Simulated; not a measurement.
## Mo3S4 under uniaxial strain: field gradients at the nuclei

Cell: a COD entry, its atoms then relaxed with PBE in this cell.

```xyz
14
Lattice="4.6000 2.6558 3.6267 -4.6000 2.6558 3.6267 0.0000 -5.3116 3.6267" Properties=species:S:1:pos:R:3 pbc="T T T"
Mo   -0.8903   -1.2865    4.2372
Mo    1.5593   -0.1278    4.2372
Mo   -0.6690    1.4142    4.2372
Mo    0.8903    1.2865    6.6428
Mo   -1.5593    0.1278    6.6428
Mo    0.6690   -1.4142    6.6428
S     0.0000    0.0000    2.3866
S     0.0000    0.0000    8.4934
S     1.1750   -2.5293    4.5503
S     1.6029    2.2823    4.5503
S    -2.7779    0.2470    4.5503
S    -1.1750    2.5293    6.3297
S    -1.6029   -2.2823    6.3297
S     2.7779   -0.2470    6.3297
```

Atom numbers follow the list; atoms alike are taken as one site, whose name carries the number of the first.

Computed with an electronic-structure code: DFT, PBE, plane waves and PAW, scalar-relativistic, 420 eV cutoff, Γ-centred 6×6×6 k-points, Fermi–Dirac smearing 0.05 eV.

The cell is stretched along z (the third Cartesian axis of the run's cell), x and y held, and the ions relax again each time.

| strain along z (%) | Mo: V along z (10²¹ V/m²) | S7: V along z (10²¹ V/m²) | S9: V along z (10²¹ V/m²) |
| --- | --- | --- | --- |
| -3 | -0.85 | -1.00 | -3.53 |
| -2 | -0.78 | -1.05 | -3.50 |
| -1 | -0.68 | -1.13 | -3.46 |
| 0 | -0.60 | -1.19 | -3.41 |
| +1 | ? | ? | ? |
| +2 | -0.27 | -1.35 | -3.29 |
| +3 | -0.09 | -1.45 | -3.22 |

(1) Estimate the row at +1 % from the others.

Results:

(1) Mo: -0.46; S7: -1.24; S9: -3.35. Worked for Mo: a straight line through the other 6 rows has a slope of 0.128 × 10²¹ V/m² per per cent of strain and gives -0.39 at +1 %, against -0.46 from the run; over all rows the step per per cent runs from 0.073 at the compressed end to 0.18 at the stretched end, so the response isn't a straight line. Worked for S7: a straight line through the other 6 rows has a slope of -0.075 × 10²¹ V/m² per per cent of strain and gives -1.28 at +1 %, against -1.24 from the run; over all rows the step per per cent runs from -0.049 at the compressed end to -0.099 at the stretched end, so the response isn't a straight line. For 33S that is 0.13 MHz of C_Q per per cent.

The run finds no gap above 0.1 eV (a metal, or nearly one), so the gradients can move by 10 % or more with the k-mesh. Without spin–orbit coupling (the program notes it for Mo) the gradients can shift by some per cent, and by up to a factor of two, as the program warns.

Run times: 7 timed runs behind this (inputs of 14 atoms) took 46 to 70 s of wall time each (median 60 s), on 4 threads of Intel Xeon Platinum 8259CL (Skylake/Cascade Lake). Launch command: `dft run input.yaml --threads 4 --pin off --max-ram 8192MiB --backend cpu --events-out ev --progress --plain --runs-dir out`. The hosts were shared with other jobs. The program was a development build.
